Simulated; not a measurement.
# Zone-centre phonons of TiCo2 at 2 GPa: input and output

Level of theory: DFT PBE, scalar-relativistic, plane waves, PAW.

Launched with:
```bash
dft run input.yaml --threads 2 --pin off --max-ram 7168MiB --backend cpu --events-out ev --progress --plain --runs-dir out
```

Input (bare energies are in eV):
```yaml
crystal:
  lattice:
    - [0.0, 3.3099127377, 3.3099127377]
    - [3.3099127377, 0.0, 3.3099127377]
    - [3.3099127377, 3.3099127377, 0.0]
  atoms:
    - { symbol: Ti, position: [0.5, 0.5, 0.5] }
    - { symbol: Ti, position: [0.75, 0.75, 0.75] }
    - { symbol: Co, position: [0.125, 0.125, 0.125] }
    - { symbol: Co, position: [0.625, 0.125, 0.125] }
    - { symbol: Co, position: [0.125, 0.125, 0.625] }
    - { symbol: Co, position: [0.125, 0.625, 0.125] }
basis:
  ecutwfc: 420
kpoints:
  mp_grid: { grid: [10, 10, 10] }
hamiltonian:
  xc: pbe
scf:
  occupations: { method: gaussian, width: 0.2 }
output:
  eigenvalues: true
phonons:
  method: dfpt
  eigenvectors: true
```

Results section of the output:
```
--- Phonons (Γ-DFPT): 2 representative perturbations + reference, on 282 of 1000 k-points (Σ response iterations 8) ---
  k mesh reduced under 2 symmetry operations, with k and −k counted as one. Each operation leaves every solved perturbation unchanged. A smaller set is not used because it would not reduce the number of displacements ...
  ASR residual: 3.658e-5 → 0.000e0 eV/Å²; symmetrization residual: 8.262e-6 eV/Å²
  ASR residual per site (eV/Å²): 3.66e-5 3.66e-5 1.97e-5 1.97e-5 1.97e-5 1.97e-5
  Γ frequencies (cm⁻¹): -32.82 -32.82 -32.82 0.00 0.00 0.00 159.95 159.95 159.95 196.87 196.87 237.25 237.25 237.25 299.74 299.74 299.74 382.13
  non-analytic LO–TO correction: not included (Born effective charges unavailable; polar crystals: no LO–TO splitting at Γ)
```

The run took 3.8 min on 2 threads of Intel(R) Xeon(R) Processor @ 2.70GHz, with other jobs on the host, peak memory 3.8 GiB.

In a metal, frequencies and elastic constants depend on the k mesh and the smearing, soft modes and shear constants most. Spin polarisation was left out, and a magnetic state may lie lower.

Negative frequencies stand for imaginary ones: the cell is unstable against these modes.